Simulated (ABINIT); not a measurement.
# NbTe2 (P-3m1) in ABINIT: notebook, part 2 of 2

ABINIT 10.8.3 (patched build). Earlier steps stand in the parts before.

**3. Relaxation of cell and atoms, PBEsol**

The input, run.abi:

```
# Pseudopotentials
pp_dirpath "./"
pseudos "Te.GGA_PBE-JTH.xml, Nb.GGA_PBE-JTH.xml"

# Structure
acell 3*1.0
rprim
     7.0306581664     0.0000000000     0.0000000000
    -3.5153290831     6.0887285773     0.0000000000
     0.0000000000     0.0000000000    13.5082658911
ntypat 2
znucl 52 41
natom 3
typat 1 1 2
xred
     0.3333333333     0.6666666667     0.2543677700
     0.6666666667     0.3333333333     0.7456322300
     0.0000000000     0.0000000000     0.0000000000
chkprim 0
chksymtnons 0
tolsym 1.0e-6

# Plane-wave basis
ecut 16.0
pawecutdg 32.0
pawxcdev 0

# k points
kptopt 1
ngkpt 8 8 4
nshiftk 1
shiftk 0.0 0.0 0.0

# Exchange and correlation
ixc -116133

# Bands and occupations
nband 17
occopt 3
tsmear 0.00183747

# SCF cycle
nstep 100
tolvrs 1.0e-9

# Output
iomode 3
prtwf 0
prtden 0
prteig 0
prtebands 0

# Relaxation
ionmov 22
ntime 60
tolmxf 5.0e-5
optcell 2
dilatmx 1.08
ecutsm 0.5
```

Potentials or basis: JTH PAW PBE v2.0.

On the command line:

```console
$ abinit run.abi > log 2>&1
```

run.abo:

```text
.Version 10.8.3 of ABINIT
 Symmetries : space group P-3 m 1 (#164); Bravais hP (primitive hexag.)
================================================================================
 Values of the parameters that define the memory need of the present run
     intxc =       0    ionmov =      22      iscf =      17    lmnmax =      18
     lnmax =       6     mgfft =      54  mpssoang =       3    mqgrid =    3716
     natom =       3  nloc_mem =       2    nspden =       1   nspinor =       1
    nsppol =       1      nsym =      12    n1xccc =       1    ntypat =       2
    occopt =       3   xclevel =       2
       mpw =        2245          nfft =       48600          nkpt =          35
 PAW method is used; the additional fine FFT grid is defined by:
   mgfftf=        80    nfftf =    128000
================================================================================
================================================================================

--------------------------------------------------------------------------------
------------- Echo of variables that govern the present computation ------------
--------------------------------------------------------------------------------
 -outvars: echo values of preprocessed input variables --------
            acell      1.0000000000E+00  1.0000000000E+00  1.0000000000E+00 Bohr
              amu      1.27600000E+02  9.29063800E+01
          chkprim           0
      chksymtnons           0
          dilatmx      1.08000000E+00
             ecut      1.60000000E+01 Hartree
           ecutsm      5.00000000E-01 Hartree
           ionmov          22
              ixc     -116133
         kptrlatt        8    0    0      0    8    0      0    0    4
          kptrlen      5.40330636E+01
            natom           3
            nband          17
            ngfft          30      30      54
          ngfftdg          40      40      80
             nkpt          35
            nstep         100
             nsym          12
            ntime          60
           ntypat           2
           occopt           3
          optcell           2
        pawecutdg      3.20000000E+01 Hartree
         pawxcdev           0
           prtden           0
        prtebands           0
           prteig           0
            prtwf           0
            rprim      7.0306581664E+00  0.0000000000E+00  0.0000000000E+00
                      -3.5153290831E+00  6.0887285773E+00  0.0000000000E+00
                       0.0000000000E+00  0.0000000000E+00  1.3508265891E+01
          spgroup         164
           tolsym      1.00000000E-06
           tolvrs      1.00000000E-09
           tsmear      1.83747000E-03 Hartree
            typat      1  1  2
           useylm           1
           xangst      3.5278179778E-11  2.1480109362E+00  1.8182885997E+00
                       1.8602320384E+00  1.0740054681E+00  5.3299778638E+00
                       0.0000000000E+00  0.0000000000E+00  0.0000000000E+00
            xcart      6.6666098000E-11  4.0591523849E+00  3.4360674713E+00
                       3.5153290832E+00  2.0295761924E+00  1.0072198420E+01
                       0.0000000000E+00  0.0000000000E+00  0.0000000000E+00
             xred      3.3333333333E-01  6.6666666667E-01  2.5436777000E-01
                       6.6666666667E-01  3.3333333333E-01  7.4563223000E-01
                       0.0000000000E+00  0.0000000000E+00  0.0000000000E+00
            znucl       52.00000   41.00000

================================================================================

[... 1758 lines left out ...]

 At Broyd/MD step  16, gradients are converged :
  max grad (force/stress) = 2.6244E-05 < tolmxf= 5.0000E-05 ha/bohr (free atoms)

================================================================================

 ----iterations are completed or convergence reached----

 Mean square residual over all n,k,spin=   10.337E-13; max=  58.289E-11
 reduced coordinates (array xred) for    3 atoms
       0.333333333333      0.666666666667      0.272193241339
       0.666666666667      0.333333333333      0.727806758661
       0.000000000000      0.000000000000     -0.000000000000
 rms dE/dt=  1.4593E-05; max dE/dt=  3.0956E-05; dE/dt below (all hartree)
    1       0.000000000000     -0.000000000000     -0.000030956263
    2      -0.000000000000      0.000000000000      0.000030956263
    3       0.000000000000      0.000000000000      0.000000000000

 cartesian coordinates (angstrom) at end:
    1      0.00000000003449     2.10029557483931     1.83212495377903
    2      1.81890932332205     1.05014778741966     4.89884656030197
    3     -0.00000000000000     0.00000000000000    -0.00000000000000

 cartesian forces (hartree/bohr) at end:
    1     -0.00000000000000     0.00000000000000     0.00000243372728
    2      0.00000000000000    -0.00000000000000    -0.00000243372728
    3     -0.00000000000000     0.00000000000000    -0.00000000000000
 frms,max,avg= 1.1472700E-06 2.4337273E-06   0.000E+00  0.000E+00  0.000E+00 h/b

 cartesian forces (eV/Angstrom) at end:
    1     -0.00000000000000     0.00000000000000     0.00012514728860
    2      0.00000000000000    -0.00000000000000    -0.00012514728860
    3     -0.00000000000000     0.00000000000000    -0.00000000000000
 frms,max,avg= 5.8994998E-05 1.2514729E-04   0.000E+00  0.000E+00  0.000E+00 e/A
 length scales=  6.874480937813  6.874480937656 12.719692722900 bohr
              =  3.637818646610  3.637818646527  6.730971514081 angstroms
 Fermi (or HOMO) energy (hartree) =  -0.08978   Average Vxc (hartree)=  -0.38789
 Eigenvalues (hartree) for nkpt=  35  k points:
 kpt#   1, nband= 17, wtk=  0.00391, kpt=  0.0000  0.0000  0.0000 (reduced coord)
  -2.12361   -1.24486   -1.24395   -1.24395   -0.57084   -0.51537   -0.31269   -0.17109
  -0.17109   -0.11702   -0.09890   -0.08991   -0.08991   -0.04875   -0.04875    0.03448
   0.03448
      occupation numbers for kpt#   1
   2.00000    2.00000    2.00000    2.00000    2.00000    2.00000    2.00000    2.00000
   2.00000    2.00000    1.98611    1.03625    1.03625    0.00000    0.00000    0.00000
   0.00000
 prteigrs : prtvol=0 or 1, do not print more k-points.

--- !EnergyTerms
iteration_state     : {dtset: 1, itime: 16, icycle: 1, }
comment             : Components of total free energy in Hartree
kinetic             :  1.80033978417438E+01
hartree             :  2.15799018447554E+01
xc                  : -1.46522990378530E+01
Ewald energy        : -5.16299186939674E+01
psp_core            :  1.13329730477068E+01
local_psp           : -7.06781815426976E+01
PAW spherical_terms :  1.17953824766647E+01
internal            : -7.42487440636473E+01
'-kT*entropy'       : -5.94086144911899E-04
total_energy        : -7.42493381497923E+01
total_energy_eV     : -2.02042741890245E+03
...

--- !EnergyTermsDC
iteration_state     : {dtset: 1, itime: 16, icycle: 1, }
comment             : '"Double-counting" decomposition of free energy'
band_energy         : -1.63111380749837E+01
Ewald energy        : -5.16299186939674E+01
psp_core            :  1.13329730477068E+01
xc_dc               : -2.24201269101107E+01
PAW spherical_terms :  4.77946856957891E+00
internal            : -7.42487420617761E+01
'-kT*entropy'       : -5.94086144911899E-04
total_energy_dc     : -7.42493361479211E+01
total_energy_dc_eV  : -2.02042736442876E+03
...

--- !EnergyTermsWithPAWCore
iteration_state     : {dtset: 1, itime: 16, icycle: 1, }
comment             : 'Components of total free energy, including PAW core contributions'
Total energy        : -1.74014003983938E+04
Total energy DC     : -1.74014003963920E+04
Total energy (eV)   : -4.73516227461662E+05
Total energy DC (eV): -4.73516227407188E+05
...

 rms coord change=  8.4030E-03   atom, delta coord (reduced):
     1        0.000000000000      0.000000000000      0.017825471339
     2        0.000000000000      0.000000000000     -0.017825471339
     3        0.000000000000      0.000000000000     -0.000000000000

 Cartesian components of stress tensor (hartree/bohr^3)
  sigma(1 1)=  5.27223766E-08  sigma(3 2)=  0.00000000E+00
  sigma(2 2)=  5.27232842E-08  sigma(3 1)=  0.00000000E+00
  sigma(3 3)=  2.62443549E-07  sigma(2 1)= -3.57553932E-13

-Cartesian components of stress tensor (GPa)         [Pressure= -3.6079E-03 GPa]
- sigma(1 1)=  1.55114587E-03  sigma(3 2)=  0.00000000E+00
- sigma(2 2)=  1.55117258E-03  sigma(3 1)=  0.00000000E+00
- sigma(3 3)=  7.72135579E-03  sigma(2 1)= -1.05195999E-08

== END DATASET(S) ==============================================================
================================================================================

 -outvars: echo values of variables after computation  --------
            acell      6.8744809378E+00  6.8744809377E+00  1.2719692723E+01 Bohr
           etotal     -7.4249336148E+01
            fcart     -1.0444988250E-28  1.8091250333E-28  2.4337272820E-06
                       2.0889976499E-28 -1.8091250333E-28 -2.4337272820E-06
                      -1.0444988250E-28  1.7154882640E-39 -0.0000000000E+00
            rprim      1.0000000000E+00  0.0000000000E+00  0.0000000000E+00
                      -5.0000000000E-01  8.6602540379E-01  0.0000000000E+00
                       0.0000000000E+00  0.0000000000E+00  1.0000000000E+00
           strten      5.2722376635E-08  5.2723284242E-08  2.6244354906E-07
                       0.0000000000E+00  0.0000000000E+00 -3.5755393193E-13
           xangst      3.4494685008E-11  2.1002955748E+00  1.8321249538E+00
                       1.8189093233E+00  1.0501477874E+00  4.8988465603E+00
                      -4.3690178985E-27  1.1023159890E-26 -2.4027089347E-17
             xred      3.3333333333E-01  6.6666666667E-01  2.7219324134E-01
                       6.6666666667E-01  3.3333333333E-01  7.2780675866E-01
                       5.4846231364E-28  3.4989233651E-27 -3.5696317088E-18
 Calculation completed.
```

Results:

| Property | Result |
| --- | --- |
| Free energy | -2020.4274 eV |
| Relaxed volume | 25.71 Å³/atom |
| Relaxed cell | a = 3.638 Å, b = 3.638 Å, c = 6.731 Å, α = 90.00°, β = 90.00°, γ = 120.00° |
| Space group after relaxing (to 0.05 Å) | P-3m1 (No. 164) |
| Energy gained by relaxing | 26.1 meV/atom |
| Ionic steps | 16 |
| Pressure after relaxing | 0.0 GPa |
| Band gap on the k mesh | none (metal or under the smearing width) |
| Valence electrons inside the program's atomic spheres | Te 3.16; Nb 10.11 |

Step by step:
```csv
step,energy change (eV),largest force (eV/Å),pressure (GPa),volume (Å³)
1,0.0000,0.0960,-3.15,85.69
2,-0.0150,0.0175,-2.42,84.87
3,-0.0590,0.2021,0.17,80.33
4,-0.0641,0.0959,-0.29,78.74
5,-0.0659,0.0106,-0.16,79.09
6,-0.0673,0.0275,-0.07,79.10
7,-0.0723,0.1157,0.13,78.66
8,-0.0764,0.1387,0.35,77.59
9,-0.0721,0.0823,-1.27,78.47
10,-0.0777,0.0893,0.34,77.16
11,-0.0780,0.0579,0.30,77.06
12,-0.0782,0.0223,0.20,76.99
13,-0.0783,0.0083,0.12,77.02
14,-0.0783,0.0033,0.00,77.12
15,-0.0783,0.0014,-0.01,77.14
16,-0.0783,0.0001,0.00,77.14
```

Final structure:
```
CELL_PARAMETERS angstrom
3.63782 0.00000 0.00000
-1.81891 3.15044 0.00000
0.00000 0.00000 6.73097
ATOMIC_POSITIONS crystal
Te 0.33333 0.66667 0.27219
Te 0.66667 0.33333 0.72781
Nb 0.00000 0.00000 0.00000
```

Caveat: the PAW data sets were made with another functional, which shifts forces and pressure a little; this functional lacks dispersion, which binds the layers, so the pressure and a relaxed spacing across them are unreliable. Spin-orbit coupling is left out, which matters for the levels of Te.
